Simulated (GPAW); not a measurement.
Wanted: an ASE script for a GPAW 26.7.0 run.

| Item | Value |
| --- | --- |
| Task | relaxation of cell and atoms |
| Functional | PBEsol |
| Dispersion | D3 |
| Potentials or basis | PAW data sets generated in the run's folder for this functional |
| Cutoff | 600 eV |
| Basis | pw |
| k mesh | 9 × 9 × 9 |
| Occupations | fermi-dirac, width 0.05 eV |
| Spin | no spin polarisation |
| Maxiter | 150 |
| Optimizer | BFGS |
| Fmax | 0.02 eV/Å |
| Max steps | 60 |
| Convergence | density=1e-05 forces=0.0001 |

AlPt:

```
Pt Al
1.0
     3.09155    0.00000    0.00000
     0.00000    3.09155    0.00000
     0.00000    0.00000    3.09155
Pt Al
1 1
Cartesian
  1.5458 1.5458 1.5458
  0.0000 0.0000 0.0000
```

Measurements of this composition are mostly on another form, of space group No. 198.

The input as run:

run.py

```python
from ase import Atoms
from ase.calculators.mixing import SumCalculator
from ase.filters import FrechetCellFilter
from ase.io import write
from ase.optimize import BFGS
from dftd3.ase import DFTD3
from gpaw import GPAW, PW, setup_paths

setup_paths.insert(0, '.')

atoms = Atoms(['Pt', 'Al'],
              cell=[[3.091546, 0.0, 0.0],
                    [0.0, 3.091546, 0.0],
                    [0.0, 0.0, 3.091546]],
              scaled_positions=[[0.5, 0.5, 0.5],
                                [0.0, 0.0, 0.0]],
              pbc=True)

calc = GPAW(mode=PW(600),
            xc='PBEsol',
            kpts={'size': (9, 9, 9), 'gamma': True},
            occupations={'name': 'fermi-dirac', 'width': 0.05},
            nbands=20,
            convergence={'density': 1e-05, 'forces': 0.0001},
            maxiter=150,
            txt='gpaw.txt')
atoms.calc = SumCalculator([calc, DFTD3(method='pbesol', damping='d3zero')])
opt = BFGS(FrechetCellFilter(atoms), trajectory='relax.traj', logfile='-')
done = opt.run(fmax=0.02, steps=60)
calc.write('gs.gpw')
write('result.traj', atoms)
print('Converged:', done)
print('Cell:', atoms.cell.cellpar().round(4))
print('Volume:', round(atoms.get_volume(), 4))
print(atoms.get_scaled_positions().round(5))
```

Potentials or basis: PAW data sets generated in the run's folder for this functional, pw.

The run is started by

```bash
$ gpaw-setup -f PBEsol Al Pt
$ OMP_NUM_THREADS=1 python run.py
```

Results of the run:

| Property | Result |
| --- | --- |
| Relaxed volume | 14.00 Å³/atom |
| Relaxed cell | a = 3.036 Å, b = 3.036 Å, c = 3.036 Å, α = 90.00°, β = 90.00°, γ = 90.00° |
| Space group after relaxing (to 0.05 Å) | Pm-3m (No. 221) |
| Energy gained by relaxing | 25.3 meV/atom |
| Ionic steps | 4 |
| Pressure after relaxing | 0.0 GPa |
| Band gap on the k mesh | none (metal or under the smearing width) |
| Dispersion energy per atom | -0.393 eV |

Caveat: the real-space grid changes only in steps as the cell moves; pairwise dispersion overbinds metals, which lowers pressure and volume.

Run time: 29 s on 1 thread of Intel(R) Xeon(R) 6975P-C (Granite Rapids), with other jobs on the host, peak memory 0.2 GiB.
